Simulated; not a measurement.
# Bands of ThH$_{2}$

```
CELL_PARAMETERS angstrom
-2.05000 2.05000 2.51500
2.05000 -2.05000 2.51500
2.05000 2.05000 -2.51500
ATOMIC_POSITIONS crystal
Th 0.00000 0.00000 0.00000
H 0.75000 0.25000 0.50000
H 0.25000 0.75000 0.50000
```

Atom numbers follow the list: Th1, H2, H3.

The cell comes from COD entry 2310939, which wasn't checked; take it as a given geometry.

No spin–orbit coupling, which matters for the heavy atoms here.

Method: DFT, PBE, all-electron LAPW, scalar-relativistic.

Numerical set-up: a Γ-centred 9×9×9 k mesh, Fermi–Dirac smearing of 0.02 eV, basis error target 1 meV/atom, no spin polarisation.

Points in fractions of the reciprocal vectors of this cell: Γ (0, 0, 0), X (0, 0, 0.5), P (0.25, 0.25, 0.25), N (0, 0.5, 0), M (0.5, 0.5, -0.5), S (0.416, 0.584, -0.416), S0 (-0.416, 0.416, 0.416). The path joins them by straight lines in the order Γ–X–P–N–Γ–M–S–S0–Γ; legs that retrace an earlier one aren't tabulated. Energies are in eV from the Fermi level.

(1) Is there a gap?

(2) List the levels between -5 and 0.5 eV at the symmetry points.

Answers

(1) None at this level of theory (metallic, semimetallic, or a small gap that the functional closes).

(2) 
Γ: -3.75, -0.06 (×2)
X: -3.45, -2.90
P: -4.54 (×2), -1.14, 0.38
N: -3.40, -0.48
M: -2.86, -2.77
S: -3.23, -2.42
S0: -3.23, -2.42

Run time: the run behind this (3 atoms in its input) took 17 s of wall time on one thread (processor not recorded). The program was a development build.
